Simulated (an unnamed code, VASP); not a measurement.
**HBr: VASP beside the unnamed code**

File INCAR:

```
PREC     = Accurate       # precision mode
ENCUT    = 520            # plane-wave cutoff, eV
EDIFF    = 1E-8           # SCF threshold, eV
ISMEAR   = -1             # smearing method
SIGMA    = 0.02           # smearing width, eV
LREAL    = F              # projectors in reciprocal space
LASPH    = T              # aspherical terms in the spheres
NELM     = 60             # most SCF steps
ALGO     = Normal         # electronic algorithm
ISIF     = 2              # what is computed and relaxed
LWAVE    = F              # write WAVECAR
LCHARG   = F              # write CHGCAR
GGA      = PE             # functional
LEFG     = T            
NBANDS   = 11             # bands
```

File KPOINTS:

```
regular mesh
0
Gamma
  7 7 7
```

The input POSCAR:

```
HBr
1.0
    0.0000000000      2.8200000000      3.0315000000
    2.7775000000      0.0000000000      3.0315000000
    2.7775000000      2.8200000000      0.0000000000
H Br
1 1
Direct
    0.0000000000      0.0000000000      0.0000000000
    0.5000000000      0.5000000000      0.5000000000
```

Input for the unnamed code:

```yaml
crystal:
  lattice:
    - [0.0, 2.82, 3.0315]
    - [2.7775, 0.0, 3.0315]
    - [2.7775, 2.82, 0.0]
  atoms:
    - { symbol: H, position: [0.0, 0.0, 0.0] }
    - { symbol: Br, position: [0.5, 0.5, 0.5] }
kpoints:
  mp_grid: { grid: [7, 7, 7] }
  band_path:
    path:
      - [0.0, 0.0, 0.0]
      - [0.5, 0.0, 0.5]
      - [0.5, 0.2173402871, 0.7173402871]
      - [0.5, 0.7826597129, 0.2826597129]
      - [0.5, 0.5, 0.0]
      - [0.7913761462, 0.5, 0.2913761462]
      - [0.2086238538, 0.5, 0.7086238538]
      - [0.0, 0.5, 0.5]
      - [0.241090941, 0.741090941, 0.5]
    npoints: 14
scf:
  occupations: { method: fermi_dirac, width: 0.02 }
hamiltonian:
  xc: pbe
  pseudopotentials: { kind: paw }
output:
  forces: true
  stress: true
  eigenvalues: true
  efg: { contact_densities: true }
  populations: true
  bader: true
  dos: { projected: true, de: 0.2, e_range: [-14, 8] }
  write_density: true
  write_potential: true
  elf: true
  volumetric_format: npy
```

Alike in both runs: task electric field gradients; functional PBE; k mesh 7 × 7 × 7; occupations fermi-dirac, width 0.02 eV; no spin polarisation.

```csv
,VASP,unnamed code
version,VASP 6.6.1,unnamed code
potentials or method,"VASP PAW PBE potentials, release 64 (H, Br)","PAW with the unnamed code's default frozen-core files, scalar-relativistic"
plane-wave cutoff (eV),520,420
valence electrons in the cell,8,8
```

|  | VASP | unnamed code | unnamed code less VASP |
| --- | --- | --- | --- |
| pressure (GPa) | -7.1 | -7.1 | +0.02 |
| largest component of the traceless stress (GPa) | 3.14 | 3.14 | +0.001 |
| Vzz of the field gradient on the site that differs most (V/Å²) | -152.8 | -157.0 | -4.17 |

Cost of the runs:

|  | VASP | unnamed code |
| --- | --- | --- |
| wall time | not given | 11 s |
| run on | 1 core | 1 thread |
| processor | AMD EPYC 9R45 (Zen 5) | AMD EPYC 9R45 (Zen 5) |
| launch command | `mpirun -np 1 vasp_std > vasp.out` | `dft run input.yaml --threads 1 --pin off --max-ram 2048MiB --backend cpu --events-out ev --progress --plain --runs-dir out` |

Each run was timed once on a shared host, so it is rough. A run may also have computed things that aren't shown. The unnamed code was a development build.
